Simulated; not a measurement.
# Structures of PPd3: which is lowest?

Plane-wave DFT with scalar-relativistic PAW potentials, cutoff 420 eV, Γ-centred meshes chosen by cell and gap, Gaussian smearing with energies taken to zero width. Every cell was relaxed (cell and atoms) in a run of its own, within the symmetry of its start. Functional: PBE.

Relaxed structures (starts from databases or built by putting these elements on another compound's sites):
A. Fm-3m, 4 atoms in the computed cell, a = 6.183 Å; sites (symmetry × multiplicity) P m-3m × 4, Pd -43m × 8 + m-3m × 4; start: built
B. Pnma, 16 atoms in the computed cell, a = 6.027 Å, b = 7.545 Å, c = 5.261 Å; sites (symmetry × multiplicity) P .m. × 4, Pd .m. × 4 + 1 × 8; start: database

Problem. Rank them by energy. Could pressure change the order?

Solution.
```csv
structure,group,E − E(lowest) (meV/atom),V (Å³/atom),gap on mesh (eV)
B,Pnma,0.0,14.95,0.00
A,Fm-3m,381,14.78,0.00
```

B is lowest, 381 meV/atom under A. The two lowest differ in volume by under 3 %, too little for a first-order estimate of what pressure does to that pair (other pairs aren't weighed here); with rigid cells even 3 % in favour of the higher one would need about 136 GPa. Other structures may lie lower than all of these, and vibrations aren't counted.

Of two timed runs behind this (PBE cell relaxation; inputs of 4 to 16 atoms), the shorter took 31 s of wall time and the longer 2.4 min, on 1 to 4 threads of Intel Xeon 6975P-C (Granite Rapids). Launch command of the longer: `dft run input.yaml --threads 4 --pin off --max-ram 10240MiB --backend cpu --events-out ev --progress --plain --runs-dir out`. The hosts were shared with other jobs. The program was a development build.
